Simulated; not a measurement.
The cell is LaYO3 (Pnma) from a database of computed structures; cell and atoms were relaxed with r2SCAN. The symmetry is Pnma (No. 62, orthorhombic); a = 6.089 Å, b = 8.526 Å, c = 5.884 Å in the conventional setting, 15.27 Å³ an atom. La has 6 O at 2.37–2.79 Å; Y has 6 O at 2.24–2.29 Å; O has 2 Y at 2.24–2.26 Å and 2 La at 2.38–2.79 Å; O has 2 Y at 2.29 Å and 2 La at 2.37–2.53 Å.

```cif
data_structure
_symmetry_space_group_name_H-M 'P 1'
_symmetry_Int_Tables_number 1
_cell_length_a 6.0892
_cell_length_b 8.5264
_cell_length_c 5.8841
_cell_angle_alpha 90.000
_cell_angle_beta 90.000
_cell_angle_gamma 90.000
_cell_volume 305.49
loop_
_atom_site_label
_atom_site_type_symbol
_atom_site_fract_x
_atom_site_fract_y
_atom_site_fract_z
_atom_site_occupancy
La1 La 0.45097 0.25000 0.98430 1
La2 La 0.04903 0.75000 0.48430 1
La3 La 0.95097 0.25000 0.51570 1
La4 La 0.54903 0.75000 0.01570 1
Y1 Y 0.00000 0.00000 0.00000 1
Y2 Y 0.50000 0.00000 0.50000 1
Y3 Y 0.50000 0.50000 0.50000 1
Y4 Y 0.00000 0.50000 0.00000 1
O1 O 0.19378 0.06905 0.69198 1
O2 O 0.30622 0.93095 0.19198 1
O3 O 0.69378 0.43095 0.80802 1
O4 O 0.80622 0.56905 0.30802 1
O5 O 0.80622 0.93095 0.30802 1
O6 O 0.69378 0.06905 0.80802 1
O7 O 0.30622 0.56905 0.19198 1
O8 O 0.19378 0.43095 0.69198 1
O9 O 0.05950 0.25000 0.12962 1
O10 O 0.44050 0.75000 0.62962 1
O11 O 0.55950 0.25000 0.37038 1
O12 O 0.94050 0.75000 0.87038 1
```

The questions ask for values computed with a plane-wave code on this geometry. Non-magnetic throughout; all numbers are computed.

Given (4×4×4 mesh): r2SCAN gives an indirect gap of 4.97 eV, from k = (1/8, 0, 0.302) to Γ; the least direct gap is 5.01 eV at Γ–Z (0.50 of the way from Γ).

**Question.** Estimate the gap with PBE+SOC on 4×4×4.

**Answer.** With PBE+SOC the valence top lies at k = (1/8, 0, 0.302) and the conduction bottom at Γ, 4.37 eV higher; the smallest vertical gap, at Γ, is 4.42 eV. The gap differs by -0.60 eV from r2SCAN's.

**Question.** How does the gap change from r2SCAN to PBE0 (4×2×4)?

**Answer.** With PBE0 the valence top lies at k = (1/8, 0, 0.302) and the conduction bottom at Γ–Z (0.50 of the way from Γ), 7.07 eV higher; the smallest vertical gap, at k = (1/8, 0, 0.302), is 7.09 eV. The gap differs by +2.10 eV from r2SCAN's.

**Question.** How strongly does the crystal screen a field with clamped ions (r2SCAN)?

**Answer.** The electronic dielectric tensor ε∞ is 4.29, 4.10 and 4.35 along x, y and z. Born charges, averaged over directions: La +4.08, Y +3.88, O -2.68 to -2.64 e. The program notes that the ground state's band table doesn't vouch for all the bands that the response reads.

Only the levels marked +SOC include spin-orbit coupling.

Where an edge lies off the special points, it is a point of the mesh or the k point where a search put PBE's edge or least direct gap, reused for the other functionals, whose own edges may lie a little apart.

Coordinates of k points refer to the reciprocal vectors of the primitive cell of the runs.

The meshes of the hybrids are coarse, so their gaps aren't converged to the digits shown.

PBE's own run along the path (4.38 eV) came before the search for the edges and missed one, so it isn't listed.

Time and hardware: 7 timed runs behind this (inputs of 20 atoms) needed 8.3 s to 4 min of wall time each (median 26 s), on one NVIDIA H100 GPU, with 2 threads of AMD EPYC 7R13 (Zen 3). Of these: r2SCAN single point, 8.3 s; PBE band structure, 8.8 s; PBE relaxation, 22 s; r2SCAN relaxation, 37 s; PBE0 single point, 4 min. The times give a sense of scale, and aren't a controlled comparison. The hosts were shared, and the program was a development build.
